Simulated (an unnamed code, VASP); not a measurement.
# Al32O47 (V_O) in two plane-wave programs

Wanted: the spread between two codes on one cell, functional and k mesh. The cell is taken from a series of runs on this material, whose earlier steps may have relaxed, scaled, displaced or heated it; both programs get it as it stands.

Method: plane waves, with VASP 6.6.1 beside it; PBEsol and r2SCAN, in the unnamed code.

## (1) Starting point

The cell holds 79 atoms: 32 Al and 47 O. Cell: a = 10.280 Å, b = 10.280 Å, c = 10.280 Å, α = 55.3°, β = 55.3°, γ = 55.3°. It derives from Al2O3 (Al2O3 (R-3c)). Nearest the centre at fractional (0.625, 0.278, 0.472): Al2 at 1.75 Å, Al17 at 1.76 Å, Al23 at 1.98 Å, Al24 at 1.99 Å, O40 at 2.51 Å, O79 at 2.51 Å, O42 at 2.63 Å, O65 at 2.64 Å. The cell carries charge −1.

As a file:

```
Al O
1.0
     4.77387    2.75619    8.67654
    -4.77387    2.75619    8.67654
     0.00000   -5.51239    8.67654
Al O
32 47
Direct
  0.32431 0.32520 0.32477
  0.43875 0.41835 0.42801
  0.07411 0.07455 0.07394
  0.17344 0.17861 0.17743
  0.32408 0.32477 0.82428
  0.42613 0.42663 0.92684
  0.07536 0.07370 0.57400
  0.17556 0.17644 0.67675
  0.32454 0.82446 0.32364
  0.42663 0.92685 0.42590
  0.07392 0.57368 0.07471
  0.17701 0.67573 0.17677
  0.32429 0.82391 0.82417
  0.42637 0.92657 0.92594
  0.07750 0.57301 0.57182
  0.17681 0.67650 0.67589
  0.81223 0.32246 0.33205
  0.92661 0.42569 0.42524
  0.57367 0.07456 0.07412
  0.67674 0.17621 0.17587
  0.82429 0.32454 0.82360
  0.92638 0.42681 0.92597
  0.57351 0.07415 0.57383
  0.67740 0.17663 0.67627
  0.82479 0.82360 0.32381
  0.92684 0.92616 0.42567
  0.57405 0.57430 0.07411
  0.67688 0.67635 0.17614
  0.82454 0.82452 0.82387
  0.92663 0.92627 0.92653
  0.57418 0.57458 0.57424
  0.67726 0.67632 0.67589
  0.22235 0.02824 0.37486
  0.47249 0.12571 0.27769
  0.02625 0.37618 0.22299
  0.37472 0.22265 0.02785
  0.12546 0.27819 0.47226
  0.27839 0.47239 0.12518
  0.22307 0.02843 0.87500
  0.47364 0.12688 0.77570
  0.02857 0.37558 0.72221
  0.37511 0.22067 0.52849
  0.12508 0.27862 0.97219
  0.27991 0.47173 0.62477
  0.22468 0.52745 0.37426
  0.47350 0.62527 0.27755
  0.02853 0.87539 0.22203
  0.37552 0.72279 0.02790
  0.12584 0.77825 0.47182
  0.27785 0.97328 0.12476
  0.22239 0.52841 0.87505
  0.47270 0.62517 0.77810
  0.02786 0.87545 0.72200
  0.37546 0.72263 0.52776
  0.12546 0.77811 0.97233
  0.27816 0.97173 0.62547
  0.72281 0.02906 0.37484
  0.97102 0.12567 0.27870
  0.52954 0.37489 0.22098
  0.87546 0.22268 0.02782
  0.77744 0.47291 0.12516
  0.72227 0.02804 0.87521
  0.97276 0.12497 0.77871
  0.52811 0.37560 0.72138
  0.87581 0.22196 0.52976
  0.62559 0.27810 0.97158
  0.77843 0.47276 0.62473
  0.72139 0.52948 0.37554
  0.97254 0.62526 0.27805
  0.52817 0.87553 0.22192
  0.87541 0.72255 0.02763
  0.62533 0.77886 0.47234
  0.77822 0.97234 0.12527
  0.72275 0.52852 0.87492
  0.97308 0.62569 0.77715
  0.52865 0.87521 0.72241
  0.87621 0.72259 0.52779
  0.62546 0.77902 0.97142
  0.77728 0.97476 0.62354
```

## (2) the unnamed code: single point, PBEsol

The unnamed code runs on its default PAW (the set named soft_2) files.

With cell and atoms fixed, the geometry can't cause a difference; cores, projectors, grids and the points listed under the comparison can.

The input, input.yaml:

```yaml
crystal:
  checkpoint: "../qm1_M1.relax.run"
  host: checkpoint
total_charge: -1
basis:
  ecutwfc: 420
  xc_grid: 2
hamiltonian:
  xc: pbesol
kpoints:
  mp_grid: { grid: [2, 2, 2], shift: [0.5, 0.5, 0.5] }
magnetization:
  spin_polarized: true
  initial_magnetization: 1
  spin_locking: { lock_magnetization: hard }
scf:
  occupations: { method: fermi_dirac, width: 0.01 }
  max_iter: 80
output:
  forces: true
  eigenvalues: true
  charged_corrections:
    epsilon: [3.3, 3.3, 3.26]
    static_epsilon: [9.72, 9.72, 11.81]
    defect_position: [0.625, 0.278073, 0.471927]
  eigenstates: { localisation: true }
  populations: true
  efg: {}
checkpoint:
  read: "../qm1_M1.relax.run"
  write: "../qm1_M1.point.run"
  compress: false
  write_wavefunctions: false
  write_every: 100000
```

The run is started by

```console
$ dft run input.yaml --threads 8 --pin off --max-ram 22609MiB --backend cpu --events-out ev --progress --plain --runs-dir out
```

Numbers of over 12 decimals in the logs are rounded to 6 here.

Log:

```text
crystal.checkpoint: the structure is that of <dir>, a `relax` run, at its step 5: its result, under pbesol at a charge of -1 e; 79 atoms read, 0 with a starting moment; crystal.structure_sha256 for this input is
Engine: dft, aarch64-unknown-linux-gnu
Pseudopotentials: kind: paw
Pseudopotential: Al, paw, valence charge 3, recommended cutoff 420 eV (normal), Al.paw
Pseudopotential: O, paw, valence charge 6, recommended cutoff 420 eV (normal), O.paw
Functional definition: PBEsol
  exchange = pbesol_x
  correlation = pbesol_c
Crystal: 79 atoms, lattice volume = 684.980 Å³
Basis set: ecut = 420 eV, 13367 PW (Γ), exchange–correlation on 144×144×144 points (8 copies of the dense FFT grid, shifted against one another)
Bands: 269, of which v1, the nominal top of the filled ones, is band 190 counted from 1 (189 counted from 0)
Symmetry: 1 space group operations
Space group: P1 (ITA 1), of the structure as read, at distance tolerance 8.8e-5 Å
Magnetic group: BNS 1.1 (UNI 1), of the structure as read, at distance tolerance 8.8e-5 Å
k-points: 4 of 8 (time reversal used)
Non-local potential: Al, projectors of the file, l = 0: 2, l = 1: 2, l = 2: 1
Non-local potential: O, projectors of the file, l = 0: 2, l = 1: 2, l = 2: 1
PAW form: soft (Blöchl's): semilocal exchange-correlation on the pseudo side does not see the compensation charge
PAW frozen core: Al, regenerated for the run's functional, and the local potential with it (the file was generated under x = pbe(κ = 0.804, μ = 0.219515), c = pbe(β = 0.066725))
PAW frozen core: O, regenerated for the run's functional, and the local potential with it (the file was generated under x = pbe(κ = 0.804, μ = 0.219515), c = pbe(β = 0.066725))
PAW one-centre angular grid: Al, 110 points (default); XC on 64 Gauss nodes
PAW one-centre angular grid: O, 110 points (default); XC on 64 Gauss nodes
Initial density: read from a saved state, or passed on in memory by an earlier SCF of this step, an earlier step, the calling program or the single point that the run made first
Stability of the state it starts from, as read at its close in the collinear treatment: not read negative (Ritz values of 1 − χ₀K, real part plus size of imaginary part, from 1.1 to 1.5, by its mixing steps under no symmetry); read among states of the locked total moment alone; its run was given moments
Starting moments: Σ|m| = 1 μB on 79 of 79 sites; this step starts from the density that it was given
Initial wavefunctions: pseudopotential atomic-orbital guess — the wavefunctions supplied were not used: k-point sampling differs
Functional: x = pbesol(κ = 0.804, μ = 0.123457), c = pbesol(β = 0.046)
iter 1 solved again at ethr=6.80e-5 eV; its pass at ethr=3.10e-3 eV (dr2=2.58e-1 eV) is discarded
SCF iter   1: F=—  HF=-43251.488176 eV  |F-HF|=—  |Δ(HF+E_count)|=         —  Δρ=2.82e-3 (↑2.82e-3 ↓2.84e-4)  dr2=2.79e-1  dr2_m=1.22e-2  M=1.000 μB ∫|m|=1.016 μB  β_m=0.30  ethr=6.80e-5  ⟨swp⟩=11.6  Hψ=14216  notcnv=0  defer=9
preconditioner: auto → Resta (q_TF=auto, 2.472 Å⁻¹)  ε∞=3.6  [insulator: Δε(μ)=0.190 eV  Ē_g=17.164 eV  σ=0.010 eV  W_gap=1.00  n_scr=174 (ndim 8)  ℏωp=27.6 eV  f_vac=0.000  D(μ)=0.01/eV (n_scr^D=0)  ε∞_Penn≈3.6]
spin=Collinear: Resta preconditioning applied to the charge; magnetization (m = ρ↑ − ρ↓) channel mixes plain (no charge-response kernel on spin).
SCF iter   2: F=—  HF=-43251.456016 eV  |F-HF|=—  |Δ(HF+E_count)|=   3.22e-2  Δρ=1.71e-3 (↑1.71e-3 ↓3.08e-4)  dr2=1.03e-1  dr2_m=4.59e-3  M=1.000 μB ∫|m|=1.012 μB  β_m=0.52  ethr=6.80e-5  ⟨swp⟩=3.6  Hψ=2728  notcnv=0  defer=263
SCF iter   3: F=—  HF=-43251.437487 eV  |F-HF|=—  |Δ(HF+E_count)|=   1.85e-2  Δρ=4.13e-4 (↑4.13e-4 ↓2.75e-4)  dr2=3.93e-3  dr2_m=2.20e-4  M=1.000 μB ∫|m|=1.009 μB  β_m=0.64  ethr=2.72e-5  ⟨swp⟩=3.4  Hψ=2883  notcnv=0  defer=588
SCF iter   4: F=—  HF=-43251.436893 eV  |F-HF|=—  |Δ(HF+E_count)|=   5.94e-4  Δρ=1.93e-4 (↑1.93e-4 ↓1.33e-4)  dr2=7.09e-4  dr2_m=3.18e-5  M=1.000 μB ∫|m|=1.009 μB  β_m=0.66  ethr=1.04e-6  ⟨swp⟩=2.2  Hψ=3246  notcnv=0  defer=588
SCF iter   5: F=—  HF=-43251.436777 eV  |F-HF|=—  |Δ(HF+E_count)|=   1.15e-4  Δρ=4.77e-5 (↑4.77e-5 ↓3.99e-5)  dr2=3.70e-5  dr2_m=1.79e-6  M=1.000 μB ∫|m|=1.009 μB  β_m=0.67  ethr=1.87e-7  ⟨swp⟩=2.0  Hψ=2815  notcnv=0  defer=588
SCF iter   6: F=—  HF=-43251.437269 eV  |F-HF|=—  |Δ(HF+E_count)|=   4.91e-4  Δρ=1.67e-5 (↑1.55e-5 ↓1.67e-5)  dr2=5.51e-6  dr2_m=3.69e-7  M=1.000 μB ∫|m|=1.009 μB  β_m=0.75  ethr=9.77e-9  ⟨swp⟩=2.0  Hψ=3018  notcnv=0  defer=588
SCF iter   7: F=—  HF=-43251.437268 eV  |F-HF|=—  |Δ(HF+E_count)|=   1.73e-7  Δρ=5.39e-6 (↑5.39e-6 ↓5.10e-6)  dr2=5.01e-7  dr2_m=1.95e-8  M=1.000 μB ∫|m|=1.009 μB  β_m=0.73  ethr=1.45e-9  ⟨swp⟩=2.0  Hψ=2705  notcnv=0  defer=588
SCF iter   8: F=—  HF=-43251.437268 eV  |F-HF|=—  |Δ(HF+E_count)|=   5.05e-8  Δρ=1.73e-6 (↑1.73e-6 ↓1.53e-6)  dr2=4.96e-8  dr2_m=4.57e-9  M=1.000 μB ∫|m|=1.009 μB  β_m=0.75  ethr=2.64e-11  ⟨swp⟩=18.2  Hψ=13900  notcnv=0
[...]
k-point 2 ↑: bands = [... 186 lower, 7.2636, 7.3264, 10.0453, 14.2644, 14.5088, 14.9424, 15.1081, 15.5242, ... 75 higher]
  k-point 3 ↓: bands = [... 186 lower, 7.2828, 7.3072, 10.2431, 14.4443, 14.7461, 14.9246, 15.3339, 15.4713, ... 75 higher]
--- Löwdin populations: 79 sites ---
  site symbol       q [e]    m [muB]
     0     Al      1.7558     0.0120
     1     Al      2.0536     0.1056
     2     Al      1.7536     0.0126
     3     Al      1.7543     0.0110
     4      O      6.7845     0.0056
     5      O      6.7837     0.0050
     6      O      6.7884     0.0055
     7      O      6.7830     0.0050
     8      O      6.7843     0.0081
     9      O      6.7843     0.0055
    10     Al      1.7524     0.0121
    11     Al      1.7515     0.0098
    12     Al      1.7536     0.0129
    13     Al      1.7536     0.0129
    14      O      6.7844     0.0058
    15      O      6.7852     0.0128
    16      O      6.7845     0.0056
    17      O      6.7880     0.0182
    18      O      6.7846     0.0067
    19      O      6.7833     0.0110
    20     Al      1.7552     0.0146
    21     Al      1.7515     0.0105
    22     Al      1.7524     0.0108
    23     Al      1.7524     0.0108
[...]
71     Al      1.7510     0.0110
    72     Al      1.7517     0.0104
    73      O      6.7844     0.0056
    74      O      6.7845     0.0089
    75      O      6.7861     0.0049
    76      O      6.7830     0.0050
    77      O      6.7844     0.0075
    78      O      6.7852     0.0127
  spilling = 0.008278 (of n_electrons = 379.000000)
```

The job ended after 91 s (8 threads of Arm Neoverse V2, shared host; peak memory 6.4 GiB).

## (3) VASP: single point, PBEsol

The same cell, functional, mesh and smearing now go to VASP, with its own data sets.

Lines of VASP's logs that name or quote its potential files are left out.

The input, INCAR:

```
SYSTEM = Al32O47
PREC = Accurate
ENCUT = 520
EDIFF = 1E-06
NELM = 200
ISMEAR = -1
SIGMA = 0.01
LREAL = Auto
ALGO = Normal
GGA = PS
NELECT = 379
NBANDS = 248
ISPIN = 2
MAGMOM = 0 0.02 0 0 0 0 0 0 0 0 0 0 0 0 0 0 0.02 0 0 0 0 0 0.01 0.01 0 0 0 0 0 0 0 0 0 0 0 0 0.01 0 0 0.01 0 0.01 0.01 0.01 0 0.01 0 0 0.01 0.01 0 0 0 0 0 0 0.01 0.01 0.01 0 0.01 0 0 0.01 0.01 0 0 0.01 0 0 0 0 0 0 0.01 0 0 0.01 0.01
LORBIT = 11
LWAVE = .FALSE.
LCHARG = .FALSE.
ISIF = 2
ISYM = 0
NUPDOWN = 1
LASPH = .TRUE.
GGA_COMPAT = .FALSE.
KPAR = 4
```

The input, POSCAR:

```
Al32O47
1.0
    4.7738674274      2.7561936443      8.6765380597
   -4.7738674274      2.7561936443      8.6765380597
    0.0000000000     -5.5123872885      8.6765380597
Al O
32 47
Direct
    0.3243075626      0.3252001741      0.3247732066
    0.4387501035      0.4183475619      0.4280085469
    0.0741133976      0.0745478197      0.0739434634
    0.1734374137      0.1786125143      0.1774295469
    0.3240823103      0.3247736292      0.8242768270
    0.4261303418      0.4266308833      0.9268427527
    0.0753554235      0.0737037826      0.5739974568
    0.1755619392      0.1764422643      0.6767502357
    0.3245446241      0.8244605106      0.3236384454
    0.4266310745      0.9268493632      0.4258974993
    0.0739178330      0.5736782275      0.0747132810
    0.1770120012      0.6757257139      0.1767696897
    0.3242879320      0.8239070620      0.8241711182
    0.4263726961      0.9265656053      0.9259385108
    0.0775019380      0.5730076991      0.5718229286
    0.1768079249      0.6765040510      0.6758929812
    0.8122278926      0.3224610678      0.3320489548
    0.9266148558      0.4256865888      0.4252410383
    0.5736743313      0.0745557491      0.0741191380
    0.6767413328      0.1762066553      0.1758673223
    0.8242908680      0.3245421334      0.8235971126
    0.9263829851      0.4268095213      0.9259724956
    0.5735127654      0.0741464138      0.5738297222
    0.6773966579      0.1766296295      0.6762709279
    0.8247896069      0.8236039248      0.3238099297
    0.9268448163      0.9261595328      0.4256662141
    0.5740461694      0.5743015188      0.0741117475
    0.6768802213      0.6763453100      0.1761363409
    0.8245448089      0.8245155959      0.8238670134
    0.9266347877      0.9262709490      0.9265319015
    0.5741763306      0.5745824653      0.5742400471
    0.6772562807      0.6763160838      0.6758893750
    0.2223502423      0.0282379423      0.3748615334
    0.4724905386      0.1257147417      0.2776858657
    0.0262509030      0.3761817016      0.2229889212
    0.3747204230      0.2226523643      0.0278537723
    0.1254584431      0.2781863578      0.4722565724
    0.2783907424      0.4723898237      0.1251846808
    0.2230670061      0.0284330723      0.8750043220
    0.4736407132      0.1268814979      0.7757027032
    0.0285700298      0.3755796789      0.7222090112
    0.3751065940      0.2206687615      0.5284905378
    0.1250849796      0.2786154595      0.9721881697
    0.2799112782      0.4717331284      0.6247662739
    0.2246791673      0.5274492380      0.3742582010
    0.4734982834      0.6252656498      0.2775454876
    0.0285329243      0.8753867253      0.2220335391
    0.3755210695      0.7227932648      0.0279046856
    0.1258429394      0.7782517383      0.4718237202
    0.2778462287      0.9732771949      0.1247605785
    0.2223914465      0.5284104634      0.8750544828
    0.4726982499      0.6251732607      0.7781031570
    0.0278588488      0.8754462918      0.7219980452
    0.3754608118      0.7226269519      0.5277648589
    0.1254635814      0.7781104797      0.9723335748
    0.2781621858      0.9717303579      0.6254707497
    0.7228061745      0.0290608175      0.3748438428
    0.9710198118      0.1256726860      0.2787036635
    0.5295419702      0.3748926814      0.2209814580
    0.8754626696      0.2226751623      0.0278190235
    0.7774397485      0.4729067475      0.1251629542
    0.7222724417      0.0280442151      0.8752130273
    0.9727555312      0.1249723737      0.7787135139
    0.5281133613      0.3756023888      0.7213754814
    0.8758079337      0.2219606938      0.5297644251
    0.6255865185      0.2781018065      0.9715841637
    0.7784324610      0.4727598892      0.6247302248
    0.7213889590      0.5294816825      0.3755422942
    0.9725370410      0.6252613729      0.2780470740
    0.5281655709      0.8755281031      0.2219242424
    0.8754093041      0.7225455425      0.0276345256
    0.6253304051      0.7788625913      0.4723425018
    0.7782237862      0.9723413748      0.1252650668
    0.7227521110      0.5285175544      0.8749222450
    0.9730792786      0.6256890726      0.7771544720
    0.5286489624      0.8752144723      0.7224086771
    0.8762084036      0.7225876237      0.5277871986
    0.6254612522      0.7790231659      0.9714204720
    0.7772767283      0.9747610525      0.6235440646
```

The input, KPOINTS:

```
Points of the shifted mesh
8
Reciprocal
 0.2500000000  0.2500000000  0.2500000000 1
 0.2500000000  0.2500000000  0.7500000000 1
 0.2500000000  0.7500000000  0.2500000000 1
 0.2500000000  0.7500000000  0.7500000000 1
 0.7500000000  0.2500000000  0.2500000000 1
 0.7500000000  0.2500000000  0.7500000000 1
 0.7500000000  0.7500000000  0.2500000000 1
 0.7500000000  0.7500000000  0.7500000000 1
```

Potentials, in the order of the species: Al and O (PBE family, release 64).

The run is started by

```console
$ mpirun -np 8 vasp_std
```

Log:

```text
[banner, memory and clock lines left out]
running    8 mpi-ranks, on    1 nodes
[...]
|                                                                             |
|           W    W    AA    RRRRR   N    N  II  N    N   GGGG   !!!           |
|           W    W   A  A   R    R  NN   N  II  NN   N  G    G  !!!           |
|           W    W  A    A  R    R  N N  N  II  N N  N  G       !!!           |
|           W WW W  AAAAAA  RRRRR   N  N N  II  N  N N  G  GGG   !            |
|           WW  WW  A    A  R   R   N   NN  II  N   NN  G    G                |
|           W    W  A    A  R    R  N    N  II  N    N   GGGG   !!!           |
|                                                                             |
|     For optimal performance we recommend to set                             |
|       NCORE = 2 up to number-of-cores-per-socket                            |
|     NCORE specifies how many cores store one orbital (NPAR=cpu/NCORE).      |
|     This setting can greatly improve the performance of VASP for DFT.       |
[...]
DAV:   5    -0.662575608826E+03   -0.26014E-01   -0.25983E-01  9472   0.107E+00BRMIX: very serious problems
 the old and the new charge density differ
 old charge density:   378.00000 new  379.00001
BRMIX: very serious problems
 the old and the new charge density differ
 old charge density:   378.00000 new  379.00001
BRMIX: very serious problems
 the old and the new charge density differ
 old charge density:   378.00000 new  379.00001
BRMIX: very serious problems
 the old and the new charge density differ
 old charge density:   378.00000 new  379.00001
    0.465E+01
DAV:   6    -0.605251312455E+03    0.57324E+02   -0.23789E+02  9120   0.297E+01    0.169E+01
DAV:   7    -0.604892987286E+03    0.35833E+00   -0.50877E+00  9208   0.443E+00    0.912E+00
DAV:   8    -0.604612728052E+03    0.28026E+00   -0.47579E-01  9464   0.198E+00    0.241E+00
DAV:   9    -0.604604557535E+03    0.81705E-02   -0.11459E-01  9336   0.818E-01    0.835E-01
[...]
DAV:  14    -0.604608914813E+03    0.49523E-05   -0.98080E-05  9232   0.253E-02    0.130E-02
DAV:  15    -0.604608918470E+03   -0.36567E-05   -0.22489E-05  9184   0.913E-03    0.549E-03
DAV:  16    -0.604608918533E+03   -0.63246E-07   -0.11593E-06  5680   0.309E-03
   1 F= -.60460892E+03 E0= -.60460892E+03  d E =-.162526E-05  mag=     0.9999
```

OUTCAR, selected parts (step 3):

```text
  FREE ENERGIE OF THE ION-ELECTRON SYSTEM (eV)
  ---------------------------------------------------
  free  energy   TOTEN  =      -604.6089185329 eV

  energy  without entropy=     -604.6089169076  energy(sigma->0) =     -604.60891772

 magnetization (x)
# of ion       s       p       d       tot
------------------------------------------
    1        0.004   0.001   0.000   0.005
    2        0.030   0.012   0.000   0.043
    3        0.005   0.001   0.000   0.006
    4        0.004   0.000   0.000   0.005
    5        0.003   0.001   0.000   0.004
    6        0.004   0.000   0.000   0.004
    7        0.007   0.001   0.000   0.008
    8        0.007   0.001   0.000   0.008
    9        0.005   0.001   0.000   0.006
   10        0.004   0.000   0.000   0.004
   11        0.004   0.000   0.000   0.004
   12        0.004   0.000   0.000   0.004
   13        0.004   0.000   0.000   0.004
[...]
--------------------------------------------------
tot          0.393   0.117   0.000   0.511
```

The run ends at a pressure of 4.64 GPa, with forces up to 0.57 eV/Å.

## (4) Side by side

Known differences besides the potentials themselves: VASP starts from the moments at which the unnamed code ended; the cutoff is 420 eV in the unnamed code and 520 eV in VASP (PREC = Accurate, projectors in real space); the unnamed code makes its cores anew for this functional, VASP keeps those of its PBE data sets. Total energies have different zeros and are not compared.

Both answers:

| quantity | unnamed code | VASP | difference |
| --- | --- | --- | --- |
| total moment, fixed by the input (μB) | 1.00 | 1.00 | 0.00 |

Forces on 7 of the 79 atoms, those with the largest forces and the largest differences (eV/Å; atoms numbered as in POSCAR):

| atom | unnamed code x, y, z | VASP x, y, z |
| --- | --- | --- |
| Al2 | 0.307, -0.047, 0.361 | 0.315, -0.051, 0.362 |
| Al17 | -0.112, -0.291, -0.362 | -0.114, -0.298, -0.362 |
| Al23 | -0.211, 0.188, 0.484 | -0.214, 0.194, 0.491 |
| Al24 | -0.056, 0.276, -0.483 | -0.062, 0.281, -0.494 |
| O40 | -0.016, -0.390, 0.016 | -0.010, -0.392, 0.016 |
| O42 | -0.083, -0.126, -0.435 | -0.089, -0.126, -0.440 |
| O65 | 0.151, 0.009, 0.435 | 0.151, 0.014, 0.443 |

The forces differ by 3.3 meV/Å r.m.s., which is 2.5 % of the r.m.s. force of 0.128 eV/Å (both taken over all components). The cell carries a charge of -1 e against a uniform background, so its pressure also hangs on how the neutralising background is counted, and in a defect's cell a gap may be the spacing between its levels.

(Continued in part 2 of 2.)

[Lines on the potential files, build, host, timing and source positions are cut from VASP's logs without a mark.]

[Logs are printed without paths, hosts, clocks, repeated set-up lines and the standing remarks that a program may print on its own settings, such as how far it seeks lower states.]

[Hosts, paths, dates, database ids (printed as entryN), source tags and the programs' standing remarks are cut or masked in the printed files.]

[VASP runs that did not converge can be left out without a line of their own.]
